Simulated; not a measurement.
# Energy ranking of Mg₂Tl structures

Computed with DFT PBE, scalar-relativistic, plane waves, PAW. All cells share a 420 eV cutoff and Γ-centred k meshes spaced at most 0.3 Å⁻¹ (0.19 for metals, 2π included).

These are static lattice energies at zero pressure. Larger cells and other orderings weren't all tried, so the list isn't exhaustive. For metals, differences of a few meV/atom aren't resolved. Spin–orbit coupling is left out. No run is spin-polarised.

```tsv
#	started from	space group	atoms	V (Å³/atom)	ΔE (meV/atom)	gap on mesh (eV)
1	database cell	P-62m (No. 189)	9	24.0	0	0.00
2	MoSi2 (C11b) type	I4/mmm (No. 139)	3	24.4	11	0.00
```

The lowest structure: Space group P-62m (No. 189), hexagonal, a = 8.219 Å, c = 3.695 Å. Around Mg on Wyckoff site f (3 atoms of the primitive cell) lie 4 Tl at 2.97 Å and 6 Mg at 3.34–3.36 Å (next Mg at 3.70 Å); Mg on Wyckoff site g (3 atoms of the primitive cell) has 5 Tl at 3.09–3.18 Å, 6 Mg at 3.34–3.36 Å and 2 Mg at 3.70 Å; around Tl on Wyckoff site c (2 atoms of the primitive cell) lie 3 Mg at 2.97 Å, 6 Mg at 3.18 Å and 2 Tl at 3.70 Å; Tl on Wyckoff site b (1 atom of the primitive cell) has 9 Mg at 2.97–3.09 Å and 2 Tl at 3.70 Å. Its energy against the elements is -0.03 eV/atom. Energies over the elements count from the lowest elemental structures computed at the same level, with no empirical corrections.

```xyz
9
Lattice="8.2188 0.0000 0.0000 -4.1094 7.1177 0.0000 0.0000 0.0000 3.6952" Properties=species:S:1:pos:R:3 pbc="T T T"
Mg    2.3248    0.0000    0.0000
Mg    1.5439    2.6740    1.8476
Mg   -1.1624    2.0133    0.0000
Mg    5.1311    0.0000    1.8476
Mg   -2.5655    4.4436    1.8476
Mg    2.9470    5.1044    0.0000
Tl    0.0000    4.7451    0.0000
Tl    0.0000    0.0000    1.8476
Tl    4.1094    2.3726    0.0000
```

The second: Space group I4/mmm (No. 139), tetragonal, a = 3.803 Å, c = 10.100 Å. Mg is coordinated by 4 Tl at 3.17 Å, 5 Mg at 3.19–3.34 Å, 1 Tl at 3.38 Å and 4 Mg at 3.80 Å; Tl has 8 Mg at 3.17 Å, 2 Mg at 3.38 Å and 4 Tl at 3.80 Å.

Time and hardware: 6 of the runs behind this (inputs of 2 to 9 atoms) needed 4.9 s to 3 min of wall time each (median 13 s), on 1 to 2 threads of Arm Neoverse V1 or Intel Xeon Platinum 8488C (Sapphire Rapids), where recorded. Launch command of the longest: `dft run input.yaml --threads 1 --pin off --max-ram 2560MiB --backend cpu --events-out ev --progress --plain --runs-dir out`. Some hosts were shared with other jobs. The program was a development build.
